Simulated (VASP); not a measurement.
# TiCo3 (Pm-3m) in VASP: single point with PBE

Aim: the single point of TiCo3 with PBE.

Program: VASP 6.6.1. These are calculated values, not measurements. Logs are shortened: lines on timing, memory, paths and dates and some standing lists are left out, and cuts for length are marked.

## Step 1: The crystal as given

It takes space group Pm-3m (No. 221, cubic). The conventional cell has a = 3.605 Å, b = 3.605 Å, c = 3.605 Å, α = 90.00°, β = 90.00°, γ = 90.00°. Around Ti (site symmetry m-3m) lie 12 Co at 2.55 Å. Co (site symmetry 4/mmm) is surrounded by 4 Ti at 2.55 Å and 8 Co at 2.55 Å.

## Step 2: Single point, PBE, collinear spin, typed start

File INCAR:

```
PREC = Accurate ; ENCUT = 520
EDIFF = 1E-6 ; ISMEAR = 0
SIGMA = 0.1 ; LREAL = F
LASPH = T ; NELM = 150
ALGO = Fast ; ISIF = 2
LWAVE = F ; LCHARG = F
ISPIN = 2 ; MAGMOM = -0.38 1.18 1.18 1.18
LORBIT = 11 ; LMAXMIX = 4
GGA = PE ; NBANDS = 32
```

File KPOINTS:

```
regular mesh
0
Gamma
  12 12 12
```

File POSCAR:

```
TiCo3
1.0
    3.6046973443      0.0000000000      0.0000000000
    0.0000000000      3.6046973443      0.0000000000
    0.0000000000      0.0000000000      3.6046973443
Ti Co
1 3
Direct
    0.0000000000      0.0000000000      0.0000000000
    0.0000000000      0.5000000000      0.5000000000
    0.5000000000      0.0000000000      0.5000000000
    0.5000000000      0.5000000000      0.0000000000
```

Potentials or basis: VASP PAW PBE potentials, release 64 (Ti_sv, Co).

Launch:

```sh
$ cat potpaw_PBE.64/Ti_sv/POTCAR potpaw_PBE.64/Co/POTCAR > POTCAR
$ mpirun -np 1 vasp_std > vasp.out
```

OUTCAR:

```text
PREC = Accurate
   ENCUT = 520
   EDIFF = 1E-6
   ISMEAR = 0
   LREAL = F
   LASPH = T
   NELM = 150
   ISIF = 2
   ISPIN = 2
   LORBIT = 11
   GGA = PE

 ion  position               nearest neighbor table
   1  0.000  0.000  0.000-   2 2.55   3 2.55   4 2.55   2 2.55   3 2.55   2 2.55   4 2.55   2 2.55
                             3 2.55   4 2.55   3 2.55   4 2.55
   2  0.000  0.500  0.500-   1 2.55   3 2.55   4 2.55   1 2.55   4 2.55   1 2.55   3 2.55   1 2.55
                             3 2.55   4 2.55   4 2.55   3 2.55
   3  0.500  0.000  0.500-   1 2.55   2 2.55   4 2.55   1 2.55   4 2.55   2 2.55   4 2.55   4 2.55
                             1 2.55   2 2.55   1 2.55   2 2.55
   4  0.500  0.500  0.000-   1 2.55   2 2.55   3 2.55   2 2.55   3 2.55   1 2.55   3 2.55   3 2.55
                             1 2.55   2 2.55   2 2.55   1 2.55

  LATTYP: Found a simple cubic cell.
 ALAT       =     3.6046973443

  Lattice vectors:

 A1 = (   3.6046973443,   0.0000000000,   0.0000000000)
 A2 = (   0.0000000000,   3.6046973443,   0.0000000000)
 A3 = (   0.0000000000,   0.0000000000,   3.6046973443)

Analysis of symmetry for initial positions (statically):
=====================================================================
 Subroutine PRICEL returns:
 Original cell was already a primitive cell.

 Routine SETGRP: Setting up the symmetry group for a
 simple cubic supercell.

 Subroutine GETGRP returns: Found 48 space group operations
 (whereof 48 operations were pure point group operations)
 out of a pool of 48 trial point group operations.

The static configuration has the point symmetry O_h .

Analysis of symmetry for dynamics (positions and initial velocities):
=====================================================================
 Subroutine PRICEL returns:
 Original cell was already a primitive cell.

 Routine SETGRP: Setting up the symmetry group for a
 simple cubic supercell.

 Subroutine GETGRP returns: Found 48 space group operations
 (whereof 48 operations were pure point group operations)
 out of a pool of 48 trial point group operations.

The dynamic configuration has the point symmetry O_h .

Analysis of structural, dynamic, and magnetic symmetry:
=====================================================================
 Subroutine PRICEL returns:
 Original cell was already a primitive cell.

 Routine SETGRP: Setting up the symmetry group for a
 simple cubic supercell.

 Subroutine GETGRP returns: Found 48 space group operations
 (whereof 48 operations were pure point group operations)
 out of a pool of 48 trial point group operations.

The overall configuration has the point symmetry O_h .

 Subroutine INISYM returns: Found 48 space group operations
 (whereof 48 operations are pure point group operations),
 and found     1 'primitive' translations

----------------------------------------------------------------------------------------

                                     Primitive cell

  volume of cell :      46.8389

  direct lattice vectors                    reciprocal lattice vectors
     3.604697344  0.000000000  0.000000000     0.277415801  0.000000000  0.000000000
     0.000000000  3.604697344  0.000000000     0.000000000  0.277415801  0.000000000
     0.000000000  0.000000000  3.604697344     0.000000000  0.000000000  0.277415801

  length of vectors
     3.604697344  3.604697344  3.604697344     0.277415801  0.277415801  0.277415801

  position of ions in fractional coordinates (direct lattice)
     0.000000000  0.000000000  0.000000000
     0.000000000  0.500000000  0.500000000
     0.500000000  0.000000000  0.500000000
     0.500000000  0.500000000  0.000000000

  ion indices of the primitive-cell ions
   primitive index   ion index
                 1           1
                 2           2
                 3           3
                 4           4

----------------------------------------------------------------------------------------

[... 25 lines left out ...]
            Coordinates               Weight
  0.000000  0.000000  0.000000      1.000000
  0.083333  0.000000  0.000000      6.000000
  0.166667  0.000000  0.000000      6.000000
  0.250000  0.000000  0.000000      6.000000
  0.333333  0.000000  0.000000      6.000000
  0.416667  0.000000  0.000000      6.000000
[... 16 lines left out ...]
  0.333333  0.333333  0.000000     12.000000
  0.416667  0.333333  0.000000     24.000000
 [... further k-points ...]
   k-points           NKPTS =     84   k-points in BZ     NKDIM =     84   number of bands    NBANDS=     32
   number of dos      NEDOS =    301   number of ions     NIONS =      4
   total plane-waves  NPLWV =  21952
   dimension x,y,z NGX =    28 NGY =   28 NGZ =   28
   dimension x,y,z NGXF=    56 NGYF=   56 NGZF=   56
   ions per type =               1   3
   NGX,Y,Z   is equivalent  to a cutoff of  12.91, 12.91, 12.91 a.u.
   NGXF,Y,Z  is equivalent  to a cutoff of  25.83, 25.83, 25.83 a.u.
 SYSTEM =  unknown system
   PREC   = accura    normal or accurate (medium, high low for compatibility)
   ISTART =      0    job   : 0-new  1-cont  2-samecut
   ICHARG =      2    charge: 1-file 2-atom 10-const
   ISPIN  =      2    spin polarized calculation?
   LNONCOLLINEAR =      F non collinear calculations
   LSORBIT =      F    spin-orbit coupling
   LASPH  =      T    aspherical Exc in radial PAW
   ENCUT  =  520.0 eV  38.22 Ry    6.18 a.u.   6.70  6.70  6.70*2*pi/ulx,y,z
   NELM   =    150;   NELMIN=  2; NELMDL= -5     # of ELM steps
   EDIFF  = 0.1E-05   stopping-criterion for ELM
   LREAL  =      F    real-space projection
   EDIFFG = 0.1E-04   stopping-criterion for IOM
   NSW    =      0    number of steps for IOM
   IBRION =     -1    ionic relax: 0-MD 1-quasi-New 2-CG
   NFREE  =      0    steps in history (QN), initial steepest desc. (CG)
   ISIF   =      2    stress and relaxation
   ISYM   =      2    0-nonsym 1-usesym 2-fastsym
   POTIM  = 0.5000    time-step for ionic-motion
   TEBEG  =    0.0;   TEEND  =   0.0 temperature during run
   PSTRESS=    0.0 pullay stress
   NELECT =      39.0000    total number of electrons
   NUPDOWN=      -1.0000    fix difference up-down
   EMIN   =  10.00;   EMAX   =-10.00  energy-range for DOS
   EFERMI =   0.00;   METHOD = LEGACY
   ISMEAR =     0;   SIGMA  =   0.10  broadening in eV -4-tet -1-fermi 0-gaus
   EFERMI_NEDOS =   21; number of points for ismear=-14 and -15
   IALGO  =     68    algorithm
   IMIX   =      4    mixing-type and parameters
     AMIX     =   0.40;   BMIX     =  1.00
     AMIX_MAG =   1.60;   BMIX_MAG =  1.00
  volume/ion in A,a.u.               =      11.71        79.02
  Fermi-wavevector in a.u.,A,eV,Ry     =   1.540142  2.910447 32.273547  2.372039
  Thomas-Fermi vector in A             =   2.646271
   LORBIT       =     11    0 simple, 1 ext, 2 COOP (PROOUT), +10 PAW based schemes
   GGA     = PE    functional components
   LHFCALC =     F    Hartree Fock is set to
   AEXX    =    0.0000 exact exchange contribution
   IVDW    =     0    specifies the selected vdW correction
   LEPSILON=     F    determine dielectric tensor
   LRPA    =     F    only Hartree local field effects (RPA)
 spin polarized calculation
 RMM-DIIS sequential band-by-band and
 Gauss-broadening in eV      SIGMA  =   0.10
  energy-cutoff  :      520.00
  volume of cell :       46.84
 maximum number of plane-waves:      1328
 NGX is ok and might be reduce to    28
   NGX = 13   NGY = 13   NGZ = 13

 number of electron      39.0000038 magnetization       0.0119497

 number of electron      39.0000038 magnetization      -0.0051561

 Free energy of the ion-electron system (eV)
  ---------------------------------------------------
  ext. energy  EPLUGINS =         0.00000000
  ---------------------------------------------------
  free energy    TOTEN  =       -29.93357035 eV

  energy without entropy =      -29.90299168  energy(sigma->0) =      -29.91828101

 E-fermi :   9.9107     XC(G=0): -13.1297

 val. band max:        9.9059283549   @ k =   0.3333   0.0833   0.0833
 cond. band min:       9.9112443757   @ k =   0.3333   0.3333   0.0833
 fundamental gap:      0.0053160209
 Fermi energy:         9.9107392538

 spin component 1

 k-point     1 :       0.0000    0.0000    0.0000
  band No.  band energies     occupation
      1     -46.5933      1.00000
      2     -22.8372      1.00000
      3     -22.8372      1.00000
      4     -22.8372      1.00000
      5       2.0816      1.00000
      6       5.8179      1.00000
[... 805 lines left out ...]
     30      21.8323      0.00000
     31      22.1315      0.00000

 [... further k-points ...]

 spin component 2

 k-point     1 :       0.0000    0.0000    0.0000
  band No.  band energies     occupation
      1     -46.5932      1.00000
      2     -22.8371      1.00000
      3     -22.8371      1.00000
      4     -22.8371      1.00000
      5       2.0813      1.00000
      6       5.8167      1.00000
[... 805 lines left out ...]
     30      21.7197      0.00000
     31      22.1312      0.00000

 [... further k-points ...]

 [bands above 31 left out]

------------------------ aborting loop because EDIFF is reached ----------------------------------------

  FORCE on cell =-STRESS in cart. coord.  units (eV):
  Direction    XX          YY          ZZ          XY          YZ          ZX
  --------------------------------------------------------------------------------------
  -------------------------------------------------------------------------------------
  Total       -1.6137590     -1.6137590     -1.6137590      0.0000000      0.0000000     -0.0000000
  in kB      -55.2004780    -55.2004780    -55.2004780      0.0000000      0.0000000     -0.0000000
  external PRESSURE =     -55.2004780 kB  Pullay stress =       0.0000000 kB

 VOLUME and BASIS-vectors are now :
 -----------------------------------------------------------------------------
  energy-cutoff  :      520.00
  volume of cell :       46.84
      direct lattice vectors                 reciprocal lattice vectors
     3.604697344  0.000000000  0.000000000     0.277415801  0.000000000  0.000000000
     0.000000000  3.604697344  0.000000000     0.000000000  0.277415801  0.000000000
     0.000000000  0.000000000  3.604697344     0.000000000  0.000000000  0.277415801

 POSITION                                       TOTAL-FORCE (eV/Angst)
 -----------------------------------------------------------------------------------
      0.00000      0.00000      0.00000         0.000000      0.000000      0.000000
      0.00000      1.80235      1.80235         0.000000      0.000000      0.000000
      1.80235      0.00000      1.80235         0.000000      0.000000      0.000000
      1.80235      1.80235      0.00000         0.000000      0.000000      0.000000
 -----------------------------------------------------------------------------------
    total drift:                                0.000000      0.000000      0.000000

  FREE ENERGIE OF THE ION-ELECTRON SYSTEM (eV)
  ---------------------------------------------------
  free  energy   TOTEN  =       -29.9335703489 eV

  energy  without entropy=      -29.9029916750  energy(sigma->0) =      -29.91828101

 total charge

# of ion       s       p       d       tot
------------------------------------------
    1        2.262   6.187   1.921  10.370
    2        0.501   0.493   7.318   8.312
    3        0.501   0.493   7.318   8.312
    4        0.501   0.493   7.318   8.312
--------------------------------------------------
tot          3.765   7.666  23.874  35.305

 magnetization (x)

# of ion       s       p       d       tot
------------------------------------------
    1        0.000   0.000   0.000   0.000
    2       -0.000  -0.000  -0.002  -0.002
    3       -0.000  -0.000  -0.002  -0.002
    4       -0.000  -0.000  -0.002  -0.002
--------------------------------------------------
tot          0.000  -0.000  -0.006  -0.006
```

Wall time 13 min (1 thread of Intel Xeon Platinum 8259CL at 2.50GHz (Skylake/Cascade Lake), shared host); peak memory 0.31 GiB.

What came out:

```yaml
Free_energy: -29.9336 eV
Pressure: -5.5 GPa
Band_gap_on_the_k_mesh: none (metal or under the smearing width)
Net_moment: -0.01 μB per cell
Valence_electrons_inside_the_program's_atomic_spheres: Ti 10.37; Co 8.31
```
